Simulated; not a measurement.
AgAu:

```
CELL_PARAMETERS angstrom
2.93517 0.00000 0.00000
-1.46758 2.54193 0.00000
0.00000 0.00000 4.69691
ATOMIC_POSITIONS crystal
Au 0.66667 0.33333 0.00000
Ag 0.00000 0.00000 0.50000
```

The cell comes from a database or a generator and needn't be the stable form of this composition.

Base run:

* Program: an electronic-structure code
* Functional: PBE
* Potentials or basis: all-electron LAPW, scalar-relativistic
* Cutoff: 242 eV (chosen from the basis error)
* Basis error allowed: 0.001 eV/atom
* k mesh: 10 × 10 × 6
* Occupations: fermi-dirac, width 0.05 eV
* Spin: no spin polarisation

Its results: pressure 2.9 GPa.

The run is repeated on the same cell with these changes: functional from PBE to PBEsol. What comes out?

Pressure -4.9 GPa.

PBEsol binds more tightly than PBE, so the same cell stands under less pressure.

Timing: of two timed runs behind this (inputs of 2 atoms), the shorter took 58 s of wall time and the longer 63 s, on one thread of Intel Xeon at 2.7 GHz. The hosts were shared with other jobs. The program was a development build.
